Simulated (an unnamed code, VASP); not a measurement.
This is a calculation of InAs for VASP 6.6.1.

Contents of POSCAR:

```
InAs
1.0
    0.0000000000      3.0180000000      3.0180000000
    3.0180000000      0.0000000000      3.0180000000
    3.0180000000      3.0180000000      0.0000000000
In As
1 1
Direct
    0.0000000000      0.0000000000      0.0000000000
    0.7500000000      0.7500000000      0.7500000000
```

The input INCAR.step1:

```
PREC = Accurate ; ENCUT = 520
EDIFF = 1E-5 ; ISMEAR = -1
SIGMA = 0.05 ; LREAL = F
LASPH = T ; NELM = 100
ALGO = Normal ; ISIF = 2
LWAVE = T ; LCHARG = F
NBANDS = 16 ; GGA = PE
```

INCAR.step2

```
PREC = Accurate ; ENCUT = 520
EDIFF = 1E-7 ; ISMEAR = -1
SIGMA = 0.05 ; LREAL = F
LASPH = T ; NELM = 100
ALGO = Normal ; ISIF = 2
LWAVE = F ; LCHARG = F
METAGGA = R2SCAN ; LHFCALC = T
AEXX = 0.5 ; LMIXTAU = T
PRECFOCK = Fast ; NBANDS = 16
ISTART = 1
```

File KPOINTS:

```
Automatic mesh
0
Gamma
  4 4 4
```

The input KPOINTS_OPT:

```
path GXWKGLUWLK,UX
12
line-mode
reciprocal
 0.0000000000  0.0000000000  0.0000000000  G
 0.5000000000  0.0000000000  0.5000000000  X

 0.5000000000  0.0000000000  0.5000000000  X
 0.5000000000  0.2500000000  0.7500000000  W

 0.5000000000  0.2500000000  0.7500000000  W
 0.3750000000  0.3750000000  0.7500000000  K

 0.3750000000  0.3750000000  0.7500000000  K
 0.0000000000  0.0000000000  0.0000000000  G

 0.0000000000  0.0000000000  0.0000000000  G
 0.5000000000  0.5000000000  0.5000000000  L

 0.5000000000  0.5000000000  0.5000000000  L
 0.6250000000  0.2500000000  0.6250000000  U

 0.6250000000  0.2500000000  0.6250000000  U
 0.5000000000  0.2500000000  0.7500000000  W

 0.5000000000  0.2500000000  0.7500000000  W
 0.5000000000  0.5000000000  0.5000000000  L

 0.5000000000  0.5000000000  0.5000000000  L
 0.3750000000  0.3750000000  0.7500000000  K

 0.6250000000  0.2500000000  0.6250000000  U
 0.5000000000  0.0000000000  0.5000000000  X
```

Potentials or basis: VASP PAW PBE potentials, release 64 (In_d, As).

Launch:

```console
$ cat potpaw_PBE.64/In_d/POTCAR potpaw_PBE.64/As/POTCAR > POTCAR
$ cp INCAR.step1 INCAR
$ mpirun -np 1 vasp_std > vasp.out
$ cp INCAR.step2 INCAR
$ mpirun -np 1 vasp_std > vasp.out
```

**Question.** Set up the same calculation for the unnamed code. Potentials there: unnamed-code PAW.

**Answer.** As run (the cutoff follows the program's own potentials):

The input input.yaml:

```yaml
crystal:
  lattice:
    - [0.0, 3.018, 3.018]
    - [3.018, 0.0, 3.018]
    - [3.018, 3.018, 0.0]
  atoms:
    - { symbol: In, position: [0.0, 0.0, 0.0] }
    - { symbol: As, position: [0.75, 0.75, 0.75] }
hamiltonian:
  xc: r2scan50
  pseudopotentials: { kind: paw }
kpoints:
  mp_grid: { grid: [4, 4, 4] }
  band_path:
    path:
      - [[0.0, 0.0, 0.0], [0.5, 0.0, 0.5], [0.5, 0.25, 0.75], [0.375, 0.375, 0.75], [0.0, 0.0, 0.0], [0.5, 0.5, 0.5], [0.625, 0.25, 0.625], [0.5, 0.25, 0.75], [0.5, 0.5, 0.5], [0.375, 0.375, 0.75]]
      - [[0.625, 0.25, 0.625], [0.5, 0.0, 0.5]]
    npoints: 4
scf:
  occupations: { method: fermi_dirac, width: 0.05 }
  n_extra_bands: 6
output:
  forces: true
  stress: true
  eigenvalues: true
  fatbands: false
```

Potentials or basis: unnamed-code PAW.

Launch:

```sh
$ dft run input.yaml --threads 2 --pin off --max-ram 5632MiB --backend cpu --events-out ev --progress --plain --runs-dir out
```

Both were run:

|  | VASP | unnamed code | unnamed code less VASP |
| --- | --- | --- | --- |
| gap on the k mesh at the Fermi level (eV) | 2.91 | 2.80 | -0.108 |
| least direct gap on the mesh (eV) | 2.91 | 2.80 | -0.108 |
| pressure (GPa) | -0.6 | 0.0 | +0.58 |

The functional is the same, so the differences come from potentials, cutoffs and numerics. The two sets of potentials don't hold the same shells in valence.

Caveats: the k mesh is coarse (spacing up to 0.45 Å⁻¹), so the values aren't converged, least of all with exact exchange; spin-orbit coupling is left out, which moves the levels of the heavy elements; an unscreened hybrid on a path of extra k points without a Coulomb cutoff has errors near the mesh points, so the bands along the path aren't reliable (VASP); the PAW data sets were made with another functional, which shifts forces and pressure a little (VASP); the PAW data sets come from PBE, with cores solved anew for the run's functional, which leaves a small shift of forces and pressure (unnamed code); the thresholds are loose for stress (unnamed code).

Time and hardware:

- unnamed code: 115 s of wall time on 2 threads of an Intel Xeon Platinum 8375C (Ice Lake), started by `dft run input.yaml --threads 2 --pin off --max-ram 5632MiB --backend cpu --events-out ev --progress --plain --runs-dir out`.

Each run was timed once on a shared host, so it is rough. A run may also have computed things that aren't shown. The unnamed code was a development build. These times show the scale of the cost.
